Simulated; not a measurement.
# GaSb (I-4m2): reference runs

Aim: a first look at GaSb with PBE, on the cell as given and on a disturbed one.

Everything below comes from runs of the program. Logs are shortened: lines on timing, memory, paths and dates and some standing lists are left out, and cuts for length are marked.

## 1. The structure

Symmetry: I-4m2, No. 119, tetragonal system. The conventional cell has a = 5.507 Å, b = 5.507 Å, c = 3.181 Å, α = 90.00°, β = 90.00°, γ = 90.00°. Around Sb (site symmetry -4m2) lie 4 Ga at 2.87 Å and 2 Sb at 3.18 Å. Ga (site symmetry -4m2) is surrounded by 4 Sb at 2.87 Å and 2 Ga at 3.18 Å.

Measurements of this composition are mostly on another form, of space group No. 216.

## 2. Single point, PBE

File input.yaml:

```yaml
crystal:
  lattice:
    - [-2.753434, 2.753434, 1.590707]
    - [2.753434, -2.753434, 1.590707]
    - [2.753434, 2.753434, -1.590707]
  atoms:
    - { symbol: Sb, position: [0.0, 0.0, 0.0] }
    - { symbol: Ga, position: [0.75, 0.25, 0.5] }
kpoints:
  mp_grid: { grid: [10, 10, 10] }
scf:
  occupations: { method: fermi_dirac, width: 0.05 }
hamiltonian:
  xc: pbe
  pseudopotentials: { kind: all_electron, lapw: { basis_error: 0.001 } }
output:
  forces: true
  stress: true
  eigenvalues: true
  populations: true
```

Potentials or basis: all-electron LAPW, scalar-relativistic.

The run is started by

```bash
dft run input.yaml --threads 1 --pin off --max-ram 3072MiB --backend cpu --events-out ev --progress --plain --runs-dir out
```

Standard output:

```text
Warning: RAYON_NUM_THREADS=1 ignored (pool sized by the plan → 1); use --threads N
Sb: projections on atomic orbitals take those of the free atom 1s2 2s2 2p6 3s2 3p6 3d10 4s2 4p6 4d10 5s2 5p3, of charge +0.00 (hamiltonian.pseudopotentials.projection_atoms)
Ga: projections on atomic orbitals take those of the free atom 1s2 2s2 2p6 3s2 3p6 3d10 4s2 4p1, of charge +0.00 (hamiltonian.pseudopotentials.projection_atoms)
LAPW: plane waves up to 7.734 Å⁻¹, error target 1.0e-3 eV per atom; small_component_spin mean_spin; Ga in spheres of 1.407 Å, 21 of its electrons in bands, Dirac shells []; Sb in spheres of 1.459 Å, 23 of its electrons in bands, Dirac shells [] (how accurate: hamiltonian.pseudopotentials.lapw.basis_error, Limitations)
Engine: dft, x86_64-unknown-linux-gnu
Pseudopotentials: kind: all_electron
Pseudopotential: Sb, LAPW, valence charge 23, lapw/all_electron/scalar/gaussian/Sb, Koelling and Harmon's equation, gaussian nucleus
Pseudopotential: Ga, LAPW, valence charge 21, lapw/all_electron/scalar/gaussian/Ga, Koelling and Harmon's equation, gaussian nucleus
Functional definition: PBE
  parameter kappa = 0.804
  parameter beta = 0.06672455060314922
  exchange = pbe_x(kappa = kappa, mu = beta*pi^2/3)
  correlation = pbe_c(beta = beta)
Crystal: 2 atoms, lattice volume = 48.239 Å³
Basis set: ecut = 227.90333219945845 eV, 367 PW (Γ), FFT grids on a1+a2, a2, a3, exchange–correlation at level 2
Bands: 27, of which v1, the nominal top of the filled ones, is band 22 counted from 1 (21 counted from 0)
Symmetry: 8 space group operations
Space group: I-4m2 (ITA 119), of the structure as read, at distance tolerance 3.6e-5 Å
k-points: 102 of 1000 (time reversal used)
Non-local potential: Sb, projectors of the file, none
Non-local potential: Ga, projectors of the file, none
Initial density: superposition of atomic densities (chi_scale 0.1, normalization cell, long waves kept (reshape's long-wave potential 0.00 eV rms))
Initial wavefunctions: plane waves of lowest kinetic energy (no species holds an atomic orbital)
Functional: x = pbe(κ = 0.804, μ = 0.2195149727645171), c = pbe(β = 0.06672455060314922)
iter 1 solved again at ethr=1.10e-4 eV; its pass at ethr=1.00e-1 eV (dr2=4.86e-2 eV) is discarded
SCF iter   1: F=—  HF=-229268.008425 eV  |F-HF|=—  |Δ(HF+E_count)|=         —  Δρ=1.17e-2  dr2=4.88e-2  ethr=1.10e-4  ⟨swp⟩=3.0  Hψ=18457  notcnv=0
preconditioner: auto → Kerker (q_TF=auto, 2.687 Å⁻¹)  [metal: Δε(μ)=0.087 eV  Ē_g=14.928 eV  σ=0.050 eV  W_gap=0.36  n_scr=16 (ndim 8)  ℏωp=22.7 eV  f_vac=0.000  D(μ)=0.56/eV (n_scr^D=0)]
SCF iter   2: F=—  HF=-229267.986617 eV  |F-HF|=—  |Δ(HF+E_count)|=   2.18e-2  Δρ=7.70e-3  dr2=2.35e-2  ethr=1.10e-4  ⟨swp⟩=2.0  Hψ=8450  notcnv=0
SCF iter   3: F=—  HF=-229267.984883 eV  |F-HF|=—  |Δ(HF+E_count)|=   1.73e-3  Δρ=5.00e-3  dr2=1.05e-2  ethr=5.33e-5  ⟨swp⟩=2.0  Hψ=8032  notcnv=0
SCF iter   4: F=—  HF=-229267.985216 eV  |F-HF|=—  |Δ(HF+E_count)|=   3.34e-4  Δρ=1.85e-3  dr2=1.75e-3  ethr=2.39e-5  ⟨swp⟩=2.0  Hψ=8052  notcnv=0
SCF iter   5: F=—  HF=-229267.985486 eV  |F-HF|=—  |Δ(HF+E_count)|=   2.69e-4  Δρ=5.84e-4  dr2=2.16e-4  ethr=3.98e-6  ⟨swp⟩=2.0  Hψ=8033  notcnv=0
SCF iter   6: F=—  HF=-229267.985406 eV  |F-HF|=—  |Δ(HF+E_count)|=   8.00e-5  Δρ=2.07e-4  dr2=2.45e-5  ethr=4.91e-7  ⟨swp⟩=2.0  Hψ=8030  notcnv=0
SCF iter   7: F=—  HF=-229267.985414 eV  |F-HF|=—  |Δ(HF+E_count)|=   8.12e-6  Δρ=7.43e-5  dr2=3.44e-6  ethr=5.57e-8  ⟨swp⟩=2.8  Hψ=8142  notcnv=0
iter 8 solved again at ethr=2.76e-10 eV; its pass at ethr=7.81e-9 eV (dr2=1.21e-7 eV) is discarded
SCF iter   8: F=—  HF=-229267.985416 eV  |F-HF|=—  |Δ(HF+E_count)|=   1.86e-6  Δρ=1.51e-5  dr2=1.22e-7  ethr=2.76e-10  ⟨swp⟩=2.0  Hψ=14073  notcnv=0
SCF iter   9: F=-229267.985416 eV  HF=-229267.985416 eV  |F-HF|=2.18e-9  |Δ(HF+E_count)|=   1.57e-9  Δρ=4.16e-6  dr2=7.93e-9  ethr=2.76e-10  ⟨swp⟩=2.0  Hψ=8030  notcnv=0
SCF 1 converged in 9 iterations: F = -229267.985416 eV  dr2 = 7.93e-9
SCF converged after 9 iterations
Free energy (F): -229267.985416 eV
Harris-Foulkes:  -229267.985416 eV  (|F-HF|=2.18e-9)
Internal energy: -229267.980620 eV  (E = F + TS)
E sigma→0 (E₀):  -229267.983018 eV
Entropy (-TS):   -0.004796 eV (-2.398 meV/atom)
Fermi energy:    12.384044 eV
--- Per-component energies (eV) ---
  E_band       = -1656.862344
  E_kinetic    = 239811.102124
  E_xc         = -6702.956876
  E_electrostatic = -462376.125868  (all electrons and nuclei)
  E_smearing   = -0.004796  (= −TS)
  E_closure    = 0.000000  (closes the sum)
  E_atoms      = -229261.009040  (free atoms, spherical and without spin; not in F)
  Σ components = -229267.985416   (vs F -229267.985416, Δ=0.00e0)
  Basis errors (estimates in eV, not in F): energy 3.7e-4 per atom: plane waves 3.3e-4 (1.8e-4 summed), levels above the bands 5.3e-66, relativity 7.1e-9, radial functions 4.3e-5, core shells 3.9e-9; eigenvalues (radial functions only) 5.2e-6; not estimated: angular momenta, meshes, grids; target (lapw.basis_error) 1.0e-3; muffin-tin radii Ga 1.407 Å, Sb 1.459 Å
--- Forces (eV/Å), atoms counted from 1 ---
  atom   1  Sb    -0.00000000     0.00000000     0.00000000
  atom   2  Ga     0.00000000     0.00000000     0.00000000
  max |Σ_I F_I| component: 5.20e-18 eV/Å
--- Stress (GPa, compression-positive) ---
        0.465462       0.000000       0.000000
        0.000000       0.465462       0.000000
        0.000000       0.000000      -0.442798
  P = ⅓ Tr σ = 0.1627 GPa (1.627 kbar)
--- Band table (eV; the first three rows and the last of 102) ---
  k-point 0: bands = ["-131.7911", "-131.3405", "-84.7903", "-84.7443", "-84.7443", "-82.0898", "-82.0629", "-82.0629", "-16.6564", "-16.5589", "-16.5589", "-16.5466", "-16.5449", "-2.5124", "-2.4297", "-2.4251", "-2.4021", "-2.4021", "0.4565", "9.4693", "10.5398", "10.5398", "15.8519", "17.3713", "19.5082", "19.5082", "19.9138"]
  k-point 1: bands = ["-131.7911", "-131.3405", "-84.7903", "-84.7443", "-84.7443", "-82.0898", "-82.0629", "-82.0629", "-16.6564", "-16.5589", "-16.5586", "-16.5468", "-16.5443", "-2.5114", "-2.4319", "-2.4240", "-2.4022", "-2.4011", "0.5439", "8.4824", "10.6442", "11.3361", "16.3174", "17.2024", "18.7675", "19.0508", "20.0550"]
  k-point 2: bands = ["-131.7911", "-131.3405", "-84.7903", "-84.7443", "-84.7443", "-82.0898", "-82.0629", "-82.0629", "-16.6564", "-16.5591", "-16.5579", "-16.5473", "-16.5427", "-2.5089", "-2.4374", "-2.4213", "-2.4027", "-2.3987", "0.8009", "7.1061", "10.9513", "12.2311", "16.6477", "17.4931", "17.8474", "18.1664", "19.7318"]
  k-point 101: bands = ["-131.7911", "-131.3405", "-84.7903", "-84.7443", "-84.7443", "-82.0898", "-82.0629", "-82.0629", "-16.6564", "-16.5562", "-16.5562", "-16.5530", "-16.5322", "-2.5126", "-2.5050", "-2.3958", "-2.3958", "-2.3951", "3.0745", "6.5070", "7.4482", "7.4482", "15.8131", "17.3529", "22.7781", "22.7781", "25.5022"]
--- Löwdin populations: 2 sites ---
  site symbol       q [e]
     0     Sb     50.6966
     1     Ga     31.2586
  spilling = 0.000547 (of n_electrons = 82.000000)
```

It took 48 s on 1 thread of Intel Xeon Platinum 8488C (Sapphire Rapids), shared host; peak memory 0.44 GiB.

What came out:

```yaml
Free_energy: -229267.9854 eV
Pressure: 0.2 GPa
Band_gap_on_the_k_mesh: none (metal or under the smearing width)
Loewdin_charges: Sb +0.30; Ga -0.26 e
```

## 3. Single point, PBE (atoms moved at random, drawn with an rms of 0.05 Å)

Edit input.yaml of step 2 so:

```diff
@@ -6,4 +6,4 @@
   atoms:
-    - { symbol: Sb, position: [0.0, 0.0, 0.0] }
-    - { symbol: Ga, position: [0.75, 0.25, 0.5] }
+    - { symbol: Sb, position: [-0.00295, -0.003432, 0.004475] }
+    - { symbol: Ga, position: [0.752286, 0.246414, 0.489785] }
 kpoints:
```

Potentials or basis: all-electron LAPW, scalar-relativistic.

The run is started by

```bash
dft run input.yaml --threads 1 --pin off --max-ram 3072MiB --backend cpu --events-out ev --progress --plain --runs-dir out
```

Standard output:

```text
Warning: RAYON_NUM_THREADS=1 ignored (pool sized by the plan → 1); use --threads N
Sb: projections on atomic orbitals take those of the free atom 1s2 2s2 2p6 3s2 3p6 3d10 4s2 4p6 4d10 5s2 5p3, of charge +0.00 (hamiltonian.pseudopotentials.projection_atoms)
Ga: projections on atomic orbitals take those of the free atom 1s2 2s2 2p6 3s2 3p6 3d10 4s2 4p1, of charge +0.00 (hamiltonian.pseudopotentials.projection_atoms)
LAPW: plane waves up to 7.953 Å⁻¹, error target 1.0e-3 eV per atom; small_component_spin mean_spin; Ga in spheres of 1.376 Å, 21 of its electrons in bands, Dirac shells []; Sb in spheres of 1.428 Å, 23 of its electrons in bands, Dirac shells [] (how accurate: hamiltonian.pseudopotentials.lapw.basis_error, Limitations)
[... 9 set-up lines as earlier in the session ...]
Crystal: 2 atoms, lattice volume = 48.239 Å³
Basis set: ecut = 240.95672988461783 eV, 409 PW (Γ), FFT grids on a1+a2, a2, a3, exchange–correlation at level 2
[... 35 lines left out ...]
  E_closure    = 0.000000  (closes the sum)
  E_atoms      = -229261.009040  (free atoms, spherical and without spin; not in F)
  Σ components = -229267.978889   (vs F -229267.978889, Δ=0.00e0)
  Basis errors (estimates in eV, not in F): energy 3.7e-4 per atom: plane waves 3.4e-4 (1.9e-4 summed), levels above the bands 4.9e-66, relativity 4.7e-8, radial functions 3.5e-5, core shells 7.6e-9; eigenvalues (radial functions only) 2.3e-6; not estimated: angular momenta, meshes, grids; target (lapw.basis_error) 1.0e-3; muffin-tin radii Ga 1.376 Å, Sb 1.428 Å
--- Forces (eV/Å), atoms counted from 1 ---
  atom   1  Sb    -0.18821875    -0.07689986     0.02829199
  atom   2  Ga     0.18822002     0.07690034    -0.02829174
  max |Σ_I F_I| component: 1.27e-6 eV/Å
--- Stress (GPa, compression-positive) ---
        0.943620      -0.018254      -0.412527
       -0.018254       0.183875       0.183416
       -0.412527       0.183416      -0.385018
  P = ⅓ Tr σ = 0.2475 GPa (2.475 kbar)
--- Band table (eV; the first three rows and the last of 504) ---
  k-point 0: bands = ["-131.7912", "-131.3432", "-84.7903", "-84.7446", "-84.7444", "-82.0931", "-82.0666", "-82.0638", "-16.6566", "-16.5595", "-16.5587", "-16.5472", "-16.5453", "-2.5154", "-2.4329", "-2.4281", "-2.4052", "-2.4044", "0.4523", "9.4687", "10.5212", "10.5625", "15.8338", "17.3669", "19.4763", "19.5628", "19.9128"]
  k-point 1: bands = ["-131.7912", "-131.3432", "-84.7903", "-84.7446", "-84.7444", "-82.0931", "-82.0666", "-82.0638", "-16.6566", "-16.5595", "-16.5586", "-16.5474", "-16.5447", "-2.5143", "-2.4351", "-2.4271", "-2.4050", "-2.4038", "0.5395", "8.4850", "10.6392", "11.3407", "16.2967", "17.1993", "18.7694", "19.0754", "20.0496"]
  k-point 2: bands = ["-131.7912", "-131.3432", "-84.7903", "-84.7446", "-84.7444", "-82.0931", "-82.0666", "-82.0638", "-16.6566", "-16.5595", "-16.5579", "-16.5480", "-16.5431", "-2.5118", "-2.4406", "-2.4244", "-2.4053", "-2.4015", "0.7960", "7.1103", "10.9453", "12.2325", "16.6487", "17.4394", "17.8508", "18.2214", "19.7250"]
  k-point 503: bands = ["-131.7912", "-131.3432", "-84.7903", "-84.7446", "-84.7444", "-82.0931", "-82.0667", "-82.0638", "-16.6566", "-16.5568", "-16.5560", "-16.5536", "-16.5326", "-2.5162", "-2.5076", "-2.4006", "-2.3984", "-2.3962", "3.0696", "6.4741", "7.4556", "7.4774", "15.8055", "17.3563", "22.7419", "22.8275", "25.4264"]
--- Löwdin populations: 2 sites ---
  site symbol       q [e]
     0     Sb     50.6966
     1     Ga     31.2584
  spilling = 0.000549 (of n_electrons = 82.000000)
```

populations.tsv:

```text
# site	symbol	l	j	q
# orbitals = lowdin
# n_electrons = 82.000000
# spilling = 0.000549
# projection_atom_Sb: 1s2 2s2 2p6 3s2 3p6 3d10 4s2 4p6 4d10 5s2 5p3
# projection_atom_Ga: 1s2 2s2 2p6 3s2 3p6 3d10 4s2 4p1
0	Sb	0_1S	-	1.999998
0	Sb	0_2S	-	1.999931
0	Sb	0_3S	-	1.998978
0	Sb	0_4S	-	1.987055
0	Sb	0_5S	-	1.624457
0	Sb	1_2P	-	6.000000
0	Sb	1_3P	-	5.999954
0	Sb	1_4P	-	5.995306
0	Sb	1_5P	-	3.095106
0	Sb	2_3D	-	9.999999
0	Sb	2_4D	-	9.995834
1	Ga	0_1S	-	1.999995
1	Ga	0_2S	-	1.999748
1	Ga	0_3S	-	1.994009
1	Ga	0_4S	-	1.413857
1	Ga	1_2P	-	5.999995
1	Ga	1_3P	-	5.998095
1	Ga	1_4P	-	1.858646
1	Ga	2_3D	-	9.994031
```

Run time: 4.1 min. Hardware: 1 thread of Intel Xeon Platinum 8488C (Sapphire Rapids), shared host; peak memory 1.2 GiB.

Results:

| Item | Value |
| --- | --- |
| Free energy | -229267.9789 eV |
| Pressure | 0.2 GPa |
| Largest force | 0.205 eV/Å |
| Band gap on the k mesh | none (metal or under the smearing width) |
| Loewdin charges | Sb +0.30; Ga -0.26 e |

Forces in eV/Å, atoms in the order of the input:
```
Sb  -0.188 -0.077  0.028
Ga   0.188  0.077 -0.028
```

Stress tensor (GPa, compression positive):
```
 0.94 -0.02 -0.41
-0.02  0.18  0.18
-0.41  0.18 -0.39
```

Spin-orbit coupling is left out, which matters for the levels of Sb.
